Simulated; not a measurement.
ZrPbO3: random displacements

Theory: DFT PBEsol, scalar-relativistic, plane waves, PAW. The runs took a 420 eV cutoff, a Γ-centred 8×8×8 mesh and Gaussian smearing (0.05 eV). Spin–orbit coupling is left out, which matters for the heavy elements here. No spin polarisation. Energies are free energies at this smearing, counted from the undisturbed cell; pressure is positive in compression.

Reference structure (relaxed at this level; it needn't be the usual structure):

```yaml
crystal:
  lattice:
    - [4.14129, 0.00000, 0.00000]
    - [0.00000, 4.14129, 0.00000]
    - [0.00000, 0.00000, 4.14129]
  atoms:
    - { symbol: Zr, position: [0.00000, 0.00000, 0.00000] }
    - { symbol: Pb, position: [0.50000, 0.50000, 0.50000] }
    - { symbol: O, position: [0.50000, 0.00000, 0.00000] }
    - { symbol: O, position: [0.00000, 0.00000, 0.50000] }
    - { symbol: O, position: [0.00000, 0.50000, 0.00000] }
```

The atoms are displaced (Å, in the unstrained cell):

```csv
atom,ux,uy,uz
Zr1,0.005,0.475,0.056
Pb2,0.057,-0.181,0.046
O3,-0.069,-0.200,-0.158
O4,-0.022,-0.044,0.125
O5,0.030,-0.050,-0.070
```

The cell is not strained.

Task: What are the energy change, the stress and the forces?

Result: ΔE = 789.3 meV/atom; stress (xx, yy, zz, yz, xz, xy; compression positive) (1.88, 56.92, 4.63, -4.61, 0.05, 0.10) GPa; gap on the mesh 1.21 eV.
```tsv
atom	Fx (eV/Å)	Fy	Fz
Zr1	-0.57	-21.66	1.91
Pb2	-0.11	1.10	0.61
O3	0.88	1.30	0.47
O4	-0.30	1.00	-1.84
O5	0.10	18.26	-1.14
```

Symmetry holds off the tilts and polar distortions that many cubic perovskites undergo.

Cost: 1 run of about 1.9 core-minutes, on Intel Xeon Processor @ 2.50GHz (Skylake/Cascade Lake) (shared hosts).